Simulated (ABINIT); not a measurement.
The system is LuSb.

```
CELL_PARAMETERS angstrom
0.00000 3.03933 3.03933
3.03933 0.00000 3.03933
3.03933 3.03933 0.00000
ATOMIC_POSITIONS crystal
Lu 0.00000 0.00000 0.00000
Sb 0.50000 0.50000 0.50000
```

The cell is a database's computed one.

Base run:

```yaml
Program: ABINIT 10.8.3 (patched build)
Functional: PBEsol
Potentials_or_basis: JTH PAW PBE v2.0
Cutoff: 626 eV
k_mesh: 6 × 6 × 6
Occupations: fermi-dirac, width 0.05 eV
Spin: no spin polarisation
```

Its results: band gap on the k mesh none (metal or under the smearing width); pressure -2.8 GPa.

After a change of settings the same cell gave: band gap on the k mesh none (metal or under the smearing width); pressure -0.1 GPa. Which change was it?
A. functional from PBEsol to RPBE; k mesh from 6 × 6 × 6 to 8 × 8 × 8
B. functional from PBEsol to r2SCAN; cutoff from 626 eV to 762 eV; fine-grid cutoff from 1224.51 eV to 1360.57 eV
C. functional from PBEsol to HCTH407; k mesh from 6 × 6 × 6 to 8 × 8 × 8
D. functional from PBEsol to rPW86PBE; k mesh from 6 × 6 × 6 to 8 × 8 × 8

B.

Caveats: the PAW data sets were made with another functional, which shifts forces and pressure a little.

Runs at the PBE level aren't shown here.

Timing: 8 timed runs behind this (inputs of 2 atoms) needed 77 s to 6.4 min of wall time each (median 4.9 min), on one thread of Arm Neoverse V1. Among them: PBEsol single point (2 runs), 77 s to 4.2 min each; HCTH407 band structure, 6.4 min. Launch command: `abinit run.abi > log 2>&1`. This isn't a like-for-like benchmark. The hosts were shared with other jobs, which can slow a run.
